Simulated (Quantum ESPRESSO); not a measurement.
BP, 2 atoms in the cell. The typed cell holds 2 atoms: a = 3.209 Å, b = 3.209 Å, c = 3.209 Å, α = 60.00°, β = 60.00°, γ = 60.00°.  The cell isn't the ideal one: atoms moved at random, drawn with an rms of 0.15 Å.

- Program: Quantum ESPRESSO 7.5
- Task: single point
- Functional: PBE
- Potentials or basis: PseudoDojo 0.4 SR PBE stringent
- Cutoff: 1034 eV
- Density cutoff: 4136 eV
- k mesh: 6 × 6 × 6
- Occupations: fermi-dirac, width 0.05 eV
- Spin: no spin polarisation
- Mixing beta: 0.5
- Most SCF iterations: 120
- SCF threshold: 4e-10 Ry

Potentials or basis: PseudoDojo 0.4 SR PBE stringent.

Command:

```console
$ OMP_NUM_THREADS=1 pw.x -in pw.in > pw.out
$ OMP_NUM_THREADS=1 pw.x -in scf2.in > scf2.out
```

Hardware: 1 thread of Arm Neoverse V1 (shared host).

Question: Estimate the wall time of this run.

Answer: Run time: 36 s on 1 thread of Arm Neoverse V1, with other jobs on the host, peak memory 0.06 GiB. Counts: scf iterations 10, k pools 1, bands 9, k points 112, g dense 14163.
